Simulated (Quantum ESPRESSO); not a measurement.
# PdPt in Quantum ESPRESSO: notebook, part 3 of 4

Quantum ESPRESSO 7.5. Earlier steps stand in the parts before.

**5. Work function, PBE**

pw.in reads:

```
&CONTROL
  calculation = 'scf'
  prefix = 'pwscf'
  outdir = './tmp'
  pseudo_dir = './pseudo'
  tprnfor = .true.
  disk_io = 'low'
  tefield = .true.
  dipfield = .true.
/
&SYSTEM
  ibrav = 0
  celldm(1) = 8
  nat = 6
  ntyp = 2
  ecutwfc = 50
  ecutrho = 202
  nbnd = 69
  occupations = 'smearing'
  smearing = 'fd'
  degauss = 0.00367493
  edir = 3
  emaxpos = 0.981
  eopreg = 0.0379
  eamp = 0
/
&ELECTRONS
  conv_thr = 6d-09
  electron_maxstep = 150
  mixing_beta = 0.3
  mixing_mode = 'local-TF'
/
ATOMIC_SPECIES
Pt   195.0840 Pt.upf
Pd   106.4200 Pd.upf
CELL_PARAMETERS alat
  0.6535623933140  -0.0000000000000   0.0000000000000
 -0.3267811966665   0.5660016355735   0.0000000000000
  0.0000000000000   0.0000000000000   6.2363128613378
ATOMIC_POSITIONS crystal
Pt     0.3333333333    0.6666666667    0.2840810397
Pd     0.6666666667    0.3333333333    0.3704486238
Pt     0.0000000000    0.0000000000    0.4568162079
Pd     0.3333333333    0.6666666667    0.5431837921
Pt     0.6666666666    0.3333333333    0.6295513762
Pd     0.0000000000    0.0000000000    0.7159189603
K_POINTS automatic
11 11 1 0 0 0
```

pp_density.in reads:

```
&INPUTPP
  prefix = 'pwscf'
  outdir = './tmp'
  filplot = 'density.dat'
  plot_num = 0
/
&PLOT
  nfile = 1
  filepp(1) = 'density.dat'
  iflag = 3
  output_format = 6
  fileout = 'density.cube'
/
```

pp_potential.in reads:

```
&INPUTPP
  prefix = 'pwscf'
  outdir = './tmp'
  filplot = 'potential.dat'
  plot_num = 11
/
&PLOT
  nfile = 1
  filepp(1) = 'potential.dat'
  iflag = 3
  output_format = 6
  fileout = 'potential.cube'
/
```

pp_elf.in reads:

```
&INPUTPP
  prefix = 'pwscf'
  outdir = './tmp'
  filplot = 'elf.dat'
  plot_num = 8
/
&PLOT
  nfile = 1
  filepp(1) = 'elf.dat'
  iflag = 3
  output_format = 6
  fileout = 'elf.cube'
/
```

Potentials or basis: unnamed-code NC SR PBE.

The run is started by

```bash
> OMP_NUM_THREADS=1 mpirun -n 2 pw.x -nk 2 -in pw.in > pw.out
> OMP_NUM_THREADS=1 mpirun -n 1 pp.x -in pp_density.in > pp_density.out
> OMP_NUM_THREADS=1 mpirun -n 1 pp.x -in pp_potential.in > pp_potential.out
> OMP_NUM_THREADS=1 mpirun -n 1 pp.x -in pp_elf.in > pp_elf.out
```

pw.out:

```text
[... set-up lines left out ...]
     Self-consistent Calculation

     iteration #  1     ecut=    50.00 Ry     beta= 0.30
     Davidson diagonalization with overlap
     ethr =  1.00E-02,  avg # of iterations =  6.9

     negative rho (up, down):  3.935E-03 0.000E+00

     Adding external electric field

     Computed dipole along edir(3) :
        Dipole               -0.0008 Ry au,         -0.0021 Debye
        Dipole field         -0.0000 Ry au,

        Potential amp.        0.0008 Ry
        Total length         47.9997 bohr

     total energy              =   -1594.90775303 Ry
     estimated scf accuracy    <       8.57163090 Ry

     iteration #  2     ecut=    50.00 Ry     beta= 0.30
     Davidson diagonalization with overlap
     ethr =  7.94E-03,  avg # of iterations =  1.0

     negative rho (up, down):  8.095E-03 0.000E+00

     Adding external electric field

     Computed dipole along edir(3) :
        Dipole                0.0035 Ry au,          0.0090 Debye
        Dipole field          0.0000 Ry au,

        Potential amp.       -0.0036 Ry
        Total length         47.9997 bohr

     total energy              =   -1594.89892542 Ry
     estimated scf accuracy    <       1.41563541 Ry

     iteration #  3     ecut=    50.00 Ry     beta= 0.30
     Davidson diagonalization with overlap
     ethr =  1.31E-03,  avg # of iterations =  1.2

     negative rho (up, down):  8.263E-03 0.000E+00

     Adding external electric field

     Computed dipole along edir(3) :
        Dipole                0.0055 Ry au,          0.0139 Debye
        Dipole field          0.0001 Ry au,
[... 318 lines left out ...]
     total energy              =   -1594.93671905 Ry
     estimated scf accuracy    <       0.00000029 Ry

     iteration # 22     ecut=    50.00 Ry     beta= 0.30
     Davidson diagonalization with overlap
     ethr =  2.64E-10,  avg # of iterations =  1.0

     Adding external electric field

     Computed dipole along edir(3) :
        Dipole                0.0328 Ry au,          0.0834 Debye
        Dipole field          0.0003 Ry au,

        Potential amp.       -0.0335 Ry
        Total length         47.9997 bohr

     total energy              =   -1594.93671907 Ry
     estimated scf accuracy    <       0.00000006 Ry

     iteration # 23     ecut=    50.00 Ry     beta= 0.30
     Davidson diagonalization with overlap
     ethr =  5.10E-11,  avg # of iterations =  1.0

     Adding external electric field

     Computed dipole along edir(3) :
        Dipole                0.0332 Ry au,          0.0843 Debye
        Dipole field          0.0004 Ry au,

        Potential amp.       -0.0339 Ry
        Total length         47.9997 bohr

     End of self-consistent calculation

          k = 0.0000 0.0000 0.0000 (  6995 PWs)   bands (ev):

   -89.8763 -89.8129 -89.4188 -75.8403 -75.8048 -75.4455 -43.9800 -43.8994
   -43.8512 -43.8512 -43.7993 -43.7993 -43.4937 -43.4937 -43.3117 -41.7085
   -41.6698 -41.4724 -41.4724 -41.4395 -41.4395 -41.1810 -41.1810 -41.1214
    -0.1793   0.3221   0.9699   2.4993   2.7419   3.1383   4.9859   4.9921
     4.9921   5.1193   5.1413   5.1413   5.3079   5.4680   5.4680   5.5243
     5.5243   5.7384   5.7384   5.8606   6.0067   6.0067   7.0253   7.0253
     7.0645   7.0995   7.0995   7.3601   7.3601   7.7763   7.7763   8.2111
     8.2111   8.4087   8.4087   8.8251   9.3002  13.4475  13.9247  14.9283
    15.7866  17.0694  17.7938  19.7756  20.3303

          k = 0.0000 0.1606 0.0000 (  6991 PWs)   bands (ev):

   -89.8732 -89.8102 -89.4160 -75.8363 -75.8015 -75.4418 -43.9773 -43.8974
   -43.8783 -43.8579 -43.8269 -43.8063 -43.5211 -43.5005 -43.3093 -41.7060
   -41.6674 -41.4956 -41.4781 -41.4626 -41.4452 -41.2043 -41.1867 -41.1187
     0.1170   0.6146   1.2689   2.7108   2.9579   3.3478   4.7426   4.7893
     4.9617   5.1630   5.1893   5.2648   5.3464   5.3523   5.4729   5.6388
     5.6496   5.6811   5.7312   5.8834   5.9527   6.1576   6.4043   6.8159
     6.8343   7.0944   7.1178   7.3655   7.3711   7.5147   7.7802   7.8739
     8.2157   8.4186   8.6175   9.7721  10.4213  13.6667  14.1224  15.1410
    15.8762  17.2619  17.9425  19.9723  20.5074

          k = 0.0000 0.3212 0.0000 (  7002 PWs)   bands (ev):

   -89.8681 -89.8050 -89.4108 -75.8290 -75.7941 -75.4344 -43.9668 -43.9607
   -43.9090 -43.8869 -43.8758 -43.8242 -43.6030 -43.5185 -43.2993 -41.6989
   -41.6612 -41.5584 -41.5254 -41.4934 -41.4605 -41.2675 -41.2021 -41.1111
     0.9121   1.3830   2.0372   3.1941   3.4511   3.7598   4.2603   4.4750
     4.5681   4.8463   4.9496   5.1953   5.3815   5.4922   5.6460   5.7206
     5.7973   5.8886   5.9983   6.0243   6.1712   6.2790   6.4199   6.5188
     6.6815   6.7760   6.9611   7.0989   7.3949   7.4555   7.7776   8.2191
     8.3904   8.4450   9.5849  11.0277  12.0732  14.3164  14.6851  15.7724
    16.2032  17.8644  18.3958  20.5364  20.9999

          k = 0.0000 0.4818 0.0000 (  7044 PWs)   bands (ev):

   -89.8652 -89.8021 -89.4078 -75.8230 -75.7882 -75.4284 -44.0718 -44.0203
   -43.9512 -43.9039 -43.8716 -43.8524 -43.7139 -43.5466 -43.2842 -41.6896
   -41.6530 -41.6405 -41.6075 -41.5139 -41.4810 -41.3504 -41.2226 -41.1010
     1.8315   2.1625   2.6934   3.2892   3.4956   3.6780   3.9184   4.2704
     4.5044   4.7476   4.8928   5.0883   5.3939   5.5379   5.7049   5.7716
     5.9208   6.1116   6.2354   6.5199   6.5316   6.7640   6.8726   6.9542
     7.1007   7.1438   7.3320   7.4526   7.6133   7.7781   7.8139   8.2170
     8.4772   9.0665  10.5610  12.2452  13.7376  15.3116  15.6221  16.7500
    17.0255  18.8089  19.2068  20.0407  20.6154
[... 651 lines left out ...]
   -89.8582 -89.7951 -89.4007 -75.8124 -75.7775 -75.4177 -44.1595 -44.1080
   -43.9850 -43.9336 -43.9309 -43.8516 -43.8015 -43.6275 -43.2646 -41.7076
   -41.6781 -41.6740 -41.6418 -41.5755 -41.5426 -41.4175 -41.2846 -41.0883
     2.9475   3.1462   3.2812   3.4860   3.6344   3.7320   3.8253   4.1385
     4.4475   4.6435   4.7728   4.9492   5.0927   5.2144   5.5488   5.7166
     5.7956   6.0149   6.2011   6.4270   6.6914   6.9273   7.0257   7.2408
     7.5159   7.6722   8.2408   8.3666   8.5233   8.6379   9.8031   9.9562
    10.3172  11.3229  12.7001  14.3470  16.0717  16.8244  17.1616  17.3528
    17.7458  17.9911  18.8924  18.9211  19.1382

          k = 0.6955 0.0803 0.0000 (  7076 PWs)   bands (ev):

   -89.8582 -89.7951 -89.4007 -75.8124 -75.7775 -75.4177 -44.1595 -44.1080
   -43.9850 -43.9336 -43.9309 -43.8516 -43.8015 -43.6275 -43.2646 -41.7076
   -41.6781 -41.6740 -41.6418 -41.5755 -41.5426 -41.4175 -41.2846 -41.0883
     2.9475   3.1462   3.2812   3.4860   3.6344   3.7320   3.8253   4.1385
     4.4475   4.6435   4.7728   4.9492   5.0927   5.2144   5.5488   5.7166
     5.7956   6.0149   6.2011   6.4270   6.6914   6.9273   7.0257   7.2408
     7.5159   7.6722   8.2408   8.3666   8.5233   8.6379   9.8031   9.9562
    10.3172  11.3229  12.7001  14.3470  16.0717  16.8244  17.1616  17.3528
    17.7458  17.9911  18.8924  18.9211  19.1382

          k = 0.6955 0.2409 0.0000 (  7064 PWs)   bands (ev):

   -89.8570 -89.7939 -89.3995 -75.8109 -75.7760 -75.4162 -44.1961 -44.1446
   -43.9551 -43.9305 -43.9036 -43.8511 -43.8379 -43.5977 -43.2641 -41.7370
   -41.7036 -41.6774 -41.6412 -41.5531 -41.5201 -41.4472 -41.2620 -41.0876
     2.3126   2.5941   2.8181   3.0302   3.2195   3.3559   3.6786   3.9831
     4.2509   4.7041   5.0581   5.2548   5.4402   5.5185   5.7988   6.0526
     6.2052   6.6287   6.8003   7.0875   7.3235   7.4472   7.8003   7.8564
     7.8754   7.9716   8.2599   8.3343   8.4977   8.6474   9.4995   9.8358
    10.0848  11.0608  12.4863  14.1038  15.3301  15.7605  16.2187  16.8374
    17.5069  18.0159  18.6528  18.8700  19.5486

     the Fermi energy is     8.4187 ev

!    total energy              =   -1594.93671906 Ry
     estimated scf accuracy    <          3.5E-09 Ry
     smearing contrib. (-TS)   =      -0.00885389 Ry
     internal energy E=F+TS    =   -1594.92786518 Ry

     The total energy is F=E-TS. E is the sum of the following terms:
     one-electron contribution =  -12602.43341548 Ry
     hartree contribution      =    6324.09341112 Ry
     xc contribution           =    -269.31225876 Ry
     ewald contribution        =    4952.72438624 Ry
     electric field correction =       0.00001172 Ry

     convergence has been achieved in  23 iterations

     Forces acting on atoms (cartesian axes, Ry/au):

     atom    1 type  1   force =     0.00000000   -0.00000000   -0.01113100
     atom    2 type  2   force =     0.00000000    0.00000001    0.00540961
     atom    3 type  1   force =    -0.00000001    0.00000000    0.00051418
     atom    4 type  2   force =     0.00000001   -0.00000000   -0.00073527
     atom    5 type  1   force =    -0.00000001   -0.00000000   -0.00551646
     atom    6 type  2   force =    -0.00000000   -0.00000000    0.01145894

     Total force =     0.017768     Total SCF correction =     0.000744

=------------------------------------------------------------------------------=
   JOB DONE.
=------------------------------------------------------------------------------=
```

It took 8.3 min on 2 MPI ranks of Arm Neoverse V2, shared host; peak memory 0.72 GiB.

The run converged, but some of its settings lie outside the range that counts as converged, so its numbers aren't taken as properties of the slab.

Results:

```yaml
Free_energy: -21700.2196 eV
Largest_force: 0.295 eV/Å
Band_gap_on_the_k_mesh: none (metal or under the smearing width)
Dipole_across_the_slab: 0.08 D
Work_function_of_the_upper_face: 5.20 eV
Work_function_of_the_lower_face: 5.68 eV
```

Caveat: the cutoff lies well under what these potentials need, so the values aren't converged.

**6. Work function, PBE**

Edit pw.in of step 5 so:

```diff
@@ -15,4 +15,4 @@
   ntyp = 2
-  ecutwfc = 50
-  ecutrho = 202
+  ecutwfc = 67
+  ecutrho = 269
   nbnd = 69
```

pp_density.in is that of step 5.

pp_potential.in is that of step 5.

pp_elf.in is that of step 5.

Potentials or basis: unnamed-code NC SR PBE.

The run is started by

```bash
> OMP_NUM_THREADS=1 mpirun -n 2 pw.x -nk 2 -in pw.in > pw.out
> OMP_NUM_THREADS=1 mpirun -n 1 pp.x -in pp_density.in > pp_density.out
> OMP_NUM_THREADS=1 mpirun -n 1 pp.x -in pp_potential.in > pp_potential.out
> OMP_NUM_THREADS=1 mpirun -n 1 pp.x -in pp_elf.in > pp_elf.out
```

pw.out:

```text
[... set-up lines left out ...]
     Self-consistent Calculation

     iteration #  1     ecut=    67.00 Ry     beta= 0.30
     Davidson diagonalization with overlap
     ethr =  1.00E-02,  avg # of iterations =  7.2

     negative rho (up, down):  2.673E-03 0.000E+00

     Adding external electric field

     Computed dipole along edir(3) :
        Dipole                0.0022 Ry au,          0.0055 Debye
        Dipole field          0.0000 Ry au,

        Potential amp.       -0.0022 Ry
        Total length         47.9997 bohr

     total energy              =   -1595.41947069 Ry
     estimated scf accuracy    <       7.98667001 Ry

     iteration #  2     ecut=    67.00 Ry     beta= 0.30
     Davidson diagonalization with overlap
     ethr =  7.40E-03,  avg # of iterations =  1.0

     negative rho (up, down):  6.457E-03 0.000E+00

     Adding external electric field

     Computed dipole along edir(3) :
        Dipole                0.0084 Ry au,          0.0213 Debye
        Dipole field          0.0001 Ry au,
[... 351 lines left out ...]
     Computed dipole along edir(3) :
        Dipole                0.0343 Ry au,          0.0871 Debye
        Dipole field          0.0004 Ry au,

        Potential amp.       -0.0350 Ry
        Total length         47.9997 bohr

     total energy              =   -1595.45895251 Ry
     estimated scf accuracy    <       0.00000010 Ry

     iteration # 23     ecut=    67.00 Ry     beta= 0.30
     Davidson diagonalization with overlap
     ethr =  9.26E-11,  avg # of iterations =  1.0

     Adding external electric field

     Computed dipole along edir(3) :
        Dipole                0.0338 Ry au,          0.0860 Debye
        Dipole field          0.0004 Ry au,

        Potential amp.       -0.0346 Ry
        Total length         47.9997 bohr

     End of self-consistent calculation

          k = 0.0000 0.0000 0.0000 ( 10893 PWs)   bands (ev):

   -89.9364 -89.8734 -89.4823 -75.7616 -75.7262 -75.3657 -44.0516 -43.9709
   -43.9290 -43.9290 -43.8777 -43.8777 -43.5750 -43.5750 -43.3848 -41.5443
   -41.5047 -41.3071 -41.3071 -41.2740 -41.2740 -41.0140 -41.0140 -40.9552
    -0.2296   0.2694   0.9177   2.4852   2.7233   3.1174   4.9837   4.9915
     4.9915   5.1136   5.1404   5.1404   5.3040   5.4653   5.4653   5.5239
     5.5239   5.7311   5.7311   5.8431   6.0003   6.0003   7.0233   7.0233
     7.0416   7.0946   7.0946   7.3573   7.3573   7.7740   7.7740   8.2102
     8.2102   8.4095   8.4095   8.8086   9.2891  13.5043  13.9680  14.9985
    15.7917  17.0970  17.8143  19.7815  20.3582

          k = 0.0000 0.1606 0.0000 ( 10895 PWs)   bands (ev):

   -89.9346 -89.8715 -89.4804 -75.7589 -75.7235 -75.3629 -44.0473 -43.9668
   -43.9589 -43.9364 -43.9076 -43.8851 -43.6048 -43.5824 -43.3806 -41.5414
   -41.5021 -41.3307 -41.3129 -41.2976 -41.2798 -41.0378 -41.0199 -40.9522
     0.0631   0.5616   1.2174   2.6984   2.9412   3.3290   4.7400   4.7868
     4.9568   5.1589   5.1887   5.2618   5.3412   5.3515   5.4686   5.6329
     5.6453   5.6782   5.7239   5.8759   5.9448   6.1505   6.3926   6.8129
     6.8305   7.0906   7.1143   7.3617   7.3674   7.5091   7.7787   7.8686
     8.2151   8.4191   8.6057   9.7581  10.4110  13.7218  14.1646  15.2098
    15.8785  17.2936  17.9616  19.9813  20.5346

          k = 0.0000 0.3212 0.0000 ( 10880 PWs)   bands (ev):

   -89.9296 -89.8665 -89.4754 -75.7515 -75.7161 -75.3555 -44.0386 -44.0360
   -43.9873 -43.9557 -43.9557 -43.9044 -43.6843 -43.6017 -43.3698 -41.5340
   -41.4954 -41.3939 -41.3608 -41.3284 -41.2954 -41.1013 -41.0354 -40.9444
     0.8591   1.3327   1.9894   3.1843   3.4386   3.7456   4.2566   4.4711
     4.5641   4.8413   4.9442   5.1902   5.3754   5.4884   5.6461   5.7154
     5.7891   5.8874   5.9925   6.0193   6.1678   6.2739   6.4151   6.5128
     6.6770   6.7703   6.9566   7.0934   7.3903   7.4498   7.7760   8.2184
     8.3800   8.4448   9.5681  11.0103  12.0602  14.3623  14.7274  15.8370
    16.2115  17.9033  18.4127  20.5521  21.0218
[... 675 lines left out ...]
   -89.9151 -89.8520 -89.4608 -75.7301 -75.6947 -75.3339 -44.2260 -44.1748
   -44.0591 -44.0080 -44.0033 -43.9235 -43.8713 -43.7049 -43.3383 -41.5430
   -41.5128 -41.5095 -41.4753 -41.4105 -41.3774 -41.2512 -41.1179 -40.9215
     2.9319   3.1392   3.2649   3.4799   3.6280   3.7226   3.8192   4.1337
     4.4429   4.6404   4.7653   4.9476   5.0846   5.2096   5.5376   5.7105
     5.7922   6.0108   6.1981   6.4239   6.6882   6.9238   7.0236   7.2378
     7.5127   7.6693   8.2379   8.3640   8.5218   8.6367   9.7894   9.9400
    10.2966  11.3041  12.6769  14.3219  16.0537  16.7759  17.1464  17.3106
    17.7596  17.9839  18.9116  18.9669  19.1099

          k = 0.6955 0.2409 0.0000 ( 10946 PWs)   bands (ev):

   -89.9147 -89.8516 -89.4604 -75.7294 -75.6940 -75.3332 -44.2636 -44.2124
   -44.0310 -44.0022 -43.9797 -43.9222 -43.9088 -43.6769 -43.3371 -41.5729
   -41.5395 -41.5120 -41.4746 -41.3881 -41.3551 -41.2812 -41.0954 -40.9207
     2.2969   2.5787   2.8138   3.0154   3.2146   3.3519   3.6732   3.9777
     4.2463   4.6987   5.0550   5.2498   5.4370   5.5142   5.7946   6.0492
     6.1941   6.6252   6.7944   7.0762   7.3205   7.4429   7.7980   7.8544
     7.8729   7.9685   8.2585   8.3325   8.4952   8.6452   9.4879   9.8191
    10.0637  11.0451  12.4685  14.0891  15.2761  15.7120  16.1761  16.8028
    17.4803  18.0484  18.6638  18.8931  19.5605

     the Fermi energy is     8.4152 ev

!    total energy              =   -1595.45895252 Ry
     estimated scf accuracy    <          5.1E-09 Ry
     smearing contrib. (-TS)   =      -0.00887102 Ry
     internal energy E=F+TS    =   -1595.45008149 Ry

     The total energy is F=E-TS. E is the sum of the following terms:
     one-electron contribution =  -12603.46321428 Ry
     hartree contribution      =    6324.70143241 Ry
     xc contribution           =    -269.41269804 Ry
     ewald contribution        =    4952.72438624 Ry
     electric field correction =       0.00001218 Ry

     convergence has been achieved in  23 iterations

     Forces acting on atoms (cartesian axes, Ry/au):

     atom    1 type  1   force =    -0.00000000   -0.00000000   -0.00972536
     atom    2 type  2   force =     0.00000001   -0.00000000    0.00578207
     atom    3 type  1   force =     0.00000000   -0.00000000    0.00059690
     atom    4 type  2   force =    -0.00000000    0.00000000   -0.00101467
     atom    5 type  1   force =    -0.00000000   -0.00000000   -0.00542342
     atom    6 type  2   force =    -0.00000000    0.00000001    0.00978449

     Total force =     0.015955     Total SCF correction =     0.000854

=------------------------------------------------------------------------------=
   JOB DONE.
=------------------------------------------------------------------------------=
```

pp_density.out:

```text
This program is part of the open-source Quantum ESPRESSO suite
     for quantum simulation of materials; please cite
         "P. Giannozzi et al., J. Phys.:Condens. Matter 21 395502 (2009);
         "P. Giannozzi et al., J. Phys.:Condens. Matter 29 465901 (2017);
         "P. Giannozzi et al., J. Chem. Phys. 152 154105 (2020);
     in publications or presentations arising from this work. More details at

     IMPORTANT: XC functional enforced from input :
     Exchange-correlation= PBE
                           (   1   4   3   4   0   0   0)
     Any further DFT definition will be discarded
     Please, verify this is what you really want

     G-vector sticks info
     --------------------
     sticks:   dense  smooth     PW     G-vecs:    dense   smooth      PW
     Sum         511     511    163                88155    87589   16029

     Using Slab Decomposition

     Adding external electric field

     Computed dipole along edir(3) :
        Dipole                0.0338 Ry au,          0.0860 Debye
        Dipole field          0.0004 Ry au,

        Potential amp.       -0.0346 Ry
        Total length         47.9997 bohr

     Calling punch_plot, plot_num =   0
     Writing data to file  density.dat
     Reading data from file  density.dat

     Writing data to be plotted to file density.cube
     Plot Type: 3D                     Output format: Gaussian cube

=------------------------------------------------------------------------------=
   JOB DONE.
=------------------------------------------------------------------------------=
```

Wall time 14 min (2 MPI ranks of Arm Neoverse V2, shared host); peak memory 1.1 GiB.

These settings aren't checked as converged: the numbers below hold their error.

What came out:

| Property | Result |
| --- | --- |
| Free energy | -21707.3249 eV |
| Largest force | 0.252 eV/Å |
| Band gap on the k mesh | none (metal or under the smearing width) |
| Dipole across the slab | 0.09 D |
| Work function of the upper face | 5.19 eV |
| Work function of the lower face | 5.68 eV |

[end of part 3 of 4]
